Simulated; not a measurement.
B interstitial in LiF

The calculation used DFT PBE, scalar-relativistic, plane waves, PAW. Settings: 420 eV cutoff, 2×2×2 k-mesh, shifted by half a step, Gaussian smearing of 0.01 eV, collinear spin in charge 0, +2 alone.

Host crystal, relaxed:

```
Li F
1.0
     0.00000    2.03409    2.03409
     2.03409    0.00000    2.03409
     2.03409    2.03409    0.00000
Li F
1 1
Direct
  0.00000 0.00000 0.00000
  0.50000 0.50000 0.50000
```

Supercell of 40 atoms, rows in host cell vectors: 1 2 -3; -3 0 1; 0 1 2. Atoms relax at the host's cell, keeping the symmetry that the supercell leaves at the site. The cell is small, so energies carry finite-size errors of tenths of an eV. The host's Kohn–Sham gap is 8.83 eV.

Defect: B interstitial, charge +2.

Command:

```bash
dft run input.yaml --threads 4 --pin off --max-ram 6144MiB --backend cpu --events-out ev --progress --plain --runs-dir out
```

The input:

```yaml
crystal:
  lattice:
    - [-2.0340907784, -4.0681815568, 6.1022723352]
    - [2.0340907784, -4.0681815568, -6.1022723352]
    - [6.1022723352, 4.0681815568, 2.0340907784]
  atoms:
    - { symbol: Li, position: [0.5409646413, 0.8494280615, 0.8989505225] }
    - { symbol: Li, position: [0.3906381083, 0.7908506066, 0.19460117] }
    - { symbol: Li, position: [0.250477539, 0.7420141188, 0.5010494775] }
    - { symbol: Li, position: [-0.003964863, 1.0244108651, -0.0501042258], spin: 0.111 }
    - { symbol: Li, position: [0.8038606372, 0.953964863, 0.3283757281], spin: 0.111 }
    - { symbol: Li, position: [0.6872505912, 0.8946266903, 0.6001242539] }
    - { symbol: Li, position: [0.6539630617, 0.5593618917, 0.7002124983] }
    - { symbol: Li, position: [0.4930624569, 0.4940785991, -0.0024393605] }
    - { symbol: Li, position: [0.3544981826, 0.4569375431, 0.3010161421] }
    - { symbol: Li, position: [0.2079858812, 0.4090353587, 0.6084634202] }
    - { symbol: Li, position: [0.1005719385, 0.699522461, 0.7915365798] }
    - { symbol: Li, position: [0.9255891349, 0.5754849091, 0.0716242719], spin: 0.111 }
    - { symbol: Li, position: [0.7965179595, 0.5955018174, 0.4024393605] }
    - { symbol: Li, position: [0.1591493934, 0.0537505634, 0.6997875017] }
    - { symbol: Li, position: [0.5945024364, 0.1871263373, 0.7998757461] }
    - { symbol: Li, position: [0.4559214009, 0.1534820405, 0.0989838579] }
    - { symbol: Li, position: [0.3745150909, 0.1461393628, 0.4501042258], spin: 0.111 }
    - { symbol: Li, position: [0.0553733097, 0.3554975636, 0.8926239009] }
    - { symbol: Li, position: [0.8962494366, 0.2960369383, 0.20539883] }
    - { symbol: Li, position: [0.7628736627, 0.2627494088, 0.5073760991] }
    - { symbol: F, position: [0.451233988, 0.6536312476, 0.600993938] }
    - { symbol: F, position: [0.2963687524, 0.5973626904, 0.8976027404] }
    - { symbol: F, position: [0.1491754873, 0.5473240408, 0.1961886903] }
    - { symbol: F, position: [0.897013203, 0.8008245127, 0.6981485535] }
    - { symbol: F, position: [0.718504107, 0.7312952846, -0.0190179603], spin: 0.111 }
    - { symbol: F, position: [0.5934062585, 0.6966595255, 0.3003030967] }
    - { symbol: F, position: [0.5568968382, 0.3565937415, 0.403253267] }
    - { symbol: F, position: [0.4026759592, 0.2988646495, 0.7018514465] }
    - { symbol: F, position: [0.2533404745, 0.2536435712, -0.003253267] }
    - { symbol: F, position: [0.1124779327, 0.231495893, 0.3127911777], spin: 0.111 }
    - { symbol: F, position: [-0.00024005, 0.498766012, 0.5023972596] }
    - { symbol: F, position: [0.8457535062, 0.4454434686, 0.7946913446] }
    - { symbol: F, position: [0.6963564288, 0.3931031618, 0.0996969033] }
    - { symbol: F, position: [0.050313245, 0.8375220673, 0.4190179603], spin: 0.111 }
    - { symbol: F, position: [0.5045565314, -0.000752124, 0.5003100376] }
    - { symbol: F, position: [0.3526373096, 0.95024005, 0.799006062] }
    - { symbol: F, position: [0.2187047154, 0.899686755, 0.0872088223], spin: 0.111 }
    - { symbol: F, position: [0.950752124, 0.1510621616, 0.6053086554] }
    - { symbol: F, position: [0.7989378384, 0.1042464938, 0.8996899624] }
    - { symbol: F, position: [0.6511353505, 0.052986797, 0.2038113097] }
    - { symbol: B, position: [0.025, 0.925, 0.2], spin: 0.111 }
  host:
    lattice:
      - [0.0, 2.0340907784, 2.0340907784]
      - [2.0340907784, 0.0, 2.0340907784]
      - [2.0340907784, 2.0340907784, 0.0]
    atoms:
      - { symbol: Li, position: [0.0, 0.0, 0.0] }
      - { symbol: F, position: [0.5, 0.5, 0.5] }
total_charge: 2
basis:
  ecutwfc: 420
  xc_grid: 2
kpoints:
  mp_grid: { grid: [2, 2, 2], shift: [0.5, 0.5, 0.5] }
hamiltonian:
  xc: pbe
scf:
  occupations: { method: gaussian, width: 0.01 }
output:
  forces: true
  stress: false
  eigenvalues: true
  populations: true
  charged_corrections:
    defect_position: [0.025, 0.925, 0.2]
    epsilon: [[11.1012, 0.0, 0.0], [0.0, 11.1012, 0.0], [0.0, 0.0, 11.1012]]
  write_density: true
  write_potential: true
  elf: true
  volumetric_format: npy
magnetization:
  spin_polarized: true
relax:
  adjacent_minimum: "off"
  f_tol: 0.025
  max_steps: 45
```

From the output:

```
Warning: RAYON_NUM_THREADS=4 ignored (pool sized by the plan → 4); use --threads N
Crystal: 41 atoms, lattice volume = 336.644 Å³
Basis set: ecut = 420 eV, 6609 PW (Γ), exchange–correlation on 108×108×108 points (8 copies of the dense FFT grid, shifted against one another)
Bands: 142, of which v1, the nominal top of the filled ones, is band 101 counted from 1 (100 counted from 0)
Symmetry: 4 space group operations
Space group: I-4 (ITA 82), of the structure as read, at distance tolerance 7.0e-5 Å
k-points: 3 of 8 (time reversal used)
relax step   1: F+E_penalty+E_count = -20480.31875903 eV  Δ(F+E_penalty+E_count) = +0.000e0 eV  max|allowed force component| = 1.687e0 eV/Å  Δτ_max = 0.0000 Å
relax step   2: F+E_penalty+E_count = -20481.86524409 eV  Δ(F+E_penalty+E_count) = -1.546e0 eV  max|allowed force component| = 1.066e0 eV/Å  Δτ_max = 0.1540 Å
relax step   3: F+E_penalty+E_count = -20481.53945268 eV  Δ(F+E_penalty+E_count) = +3.258e-1 eV  max|allowed force component| = 8.312e-1 eV/Å  Δτ_max = 0.1947 Å
relax step   4: F+E_penalty+E_count = -20482.46587625 eV  Δ(F+E_penalty+E_count) = -6.006e-1 eV  max|allowed force component| = 4.841e-1 eV/Å  Δτ_max = 0.0960 Å
relax step   5: F+E_penalty+E_count = -20482.67478538 eV  Δ(F+E_penalty+E_count) = -2.089e-1 eV  max|allowed force component| = 7.036e-2 eV/Å  Δτ_max = 0.1000 Å
relax step   6: F+E_penalty+E_count = -20482.68978770 eV  Δ(F+E_penalty+E_count) = -1.500e-2 eV  max|allowed force component| = 3.826e-2 eV/Å  Δτ_max = 0.0364 Å
relax step   7: F+E_penalty+E_count = -20482.69248327 eV  Δ(F+E_penalty+E_count) = -2.696e-3 eV  max|allowed force component| = 1.930e-2 eV/Å  Δτ_max = 0.0134 Å
SCF converged after 7 iterations
Free energy (F): -20482.692483 eV
E sigma→0 (E₀):  -20482.692483 eV
Fermi energy:    8.544581 eV
```

The relaxation gained 2.37 eV in 7 steps. Time: 3.4 min on 4 threads of Arm Neoverse N1, with other jobs on the host, peak memory 1.3 GiB.